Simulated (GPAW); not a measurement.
Input of a GPAW 26.7.0 run:

Contents of run.py:

```python
from ase.eos import EquationOfState
from ase.io import Trajectory
from ase.spacegroup import crystal
from ase.units import GPa
from gpaw import GPAW, PW

# Ni 4a
# O 4b
atoms = crystal(['Ni', 'O'],
                basis=[[0.0, 0.0, 0.0],
                       [0.5, 0.0, 0.0]],
                spacegroup=225, setting=1,  # Fm-3m
                cellpar=[4.17180328, 4.17180328, 4.17180328, 90.0, 90.0, 90.0],
                primitive_cell=True)
atoms.set_initial_magnetic_moments([1.0, 0.0])

traj = Trajectory('eos.traj', 'w')
volumes, energies = [], []
for x in [0.94, 0.96, 0.98, 1.0, 1.02, 1.04, 1.06]:
    a = atoms.copy()
    a.set_cell(atoms.cell * x**(1 / 3), scale_atoms=True)
    calc = GPAW(mode=PW(800),
                xc='MGGA_X_RSCAN+MGGA_C_RSCAN',
                kpts={'size': (8, 8, 8), 'gamma': True},
                occupations={'name': 'fermi-dirac', 'width': 0.05},
                nbands=22,
                convergence={'density': 1e-05, 'energy': 1e-05},
                maxiter=150,
                txt=f'eos-{x:.2f}.txt')
    a.calc = calc
    energies.append(a.get_potential_energy(force_consistent=True))
    volumes.append(a.get_volume())
    p = -a.get_stress()[:3].mean() / GPa
    calc.write(f'eos-{x:.2f}.gpw')
    traj.write(a)
    print(f'{x:.2f} {volumes[-1]:10.4f} A^3 {energies[-1]:14.6f} eV {p:9.3f} GPa', flush=True)

v0, e0, B = EquationOfState(volumes, energies, eos='birchmurnaghan').fit()
print(f'V0 = {v0:.4f} A^3, E0 = {e0:.6f} eV, B0 = {B / GPa:.2f} GPa')
```

Potentials or basis: GPAW PAW data sets (gpaw-data 1.2.1), pw.

Command:

```console
$ OMP_NUM_THREADS=1 python run.py
```

What does it give for the bulk modulus?

213 GPa (rough).

What does it give for the equilibrium volume?

9.36 Å³/atom (rough: see the caveat).

Energy against volume, from the lowest point:
```csv
volume (Å³/atom),energy (meV/atom)
8.531,57.47
8.713,33.60
8.894,16.52
9.076,5.66
9.257,0.35
9.439,0.00
9.620,4.11
```

Caveat: the PAW data sets were made with another functional, which shifts forces and pressure a little.

The rSCAN equation of state behind this (2 atoms in its input) needed 10 min (wall time) on one thread of Arm Neoverse V1. The host was shared with other jobs.
